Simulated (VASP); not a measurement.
Crystal: SrGa2.

```
Sr Ga
1.0
     4.30786    0.00000    0.00000
    -2.15393    3.73072    0.00000
     0.00000    0.00000    4.80054
Sr Ga
1 2
Direct
  0.00000 0.00000 0.00000
  0.33333 0.66667 0.50000
  0.66667 0.33333 0.50000
```

The cell comes from a database or a generator and needn't be the stable form of this composition.

Base run:

| Property | Result |
| --- | --- |
| Program | VASP 6.6.1 |
| Functional | PBEsol |
| Potentials or basis | VASP PAW PBE potentials, release 64 (Sr_sv, Ga_d) |
| Cutoff | 600 eV |
| k mesh | 9 × 9 × 7 |
| Occupations | fermi-dirac, width 0.05 eV |
| Spin | no spin polarisation |

Its results: band gap on the k mesh none (metal or under the smearing width); pressure -1.0 GPa.

Task: The run is repeated on the same cell with these changes: potentials or basis from VASP PAW PBE potentials, release 64 (Sr_sv, Ga_d) to VASP PAW PBE potentials, release 64 (Sr_sv, Ga); cutoff from 600 eV to 500 eV; valence electrons from 36 to 16. What comes out?

Result: Band gap on the k mesh none (metal or under the smearing width); pressure -0.6 GPa.

Caveats: the PAW data sets were made with another functional, which shifts forces and pressure a little.

Time and hardware: of two timed runs behind this (inputs of 3 atoms), the shorter needed 18 s of wall time and the longer 47 s, on one MPI rank of Intel Xeon Platinum 8488C (Sapphire Rapids). Launch command: `mpirun -np 1 vasp_std > vasp.out`. The hosts were shared with other jobs.
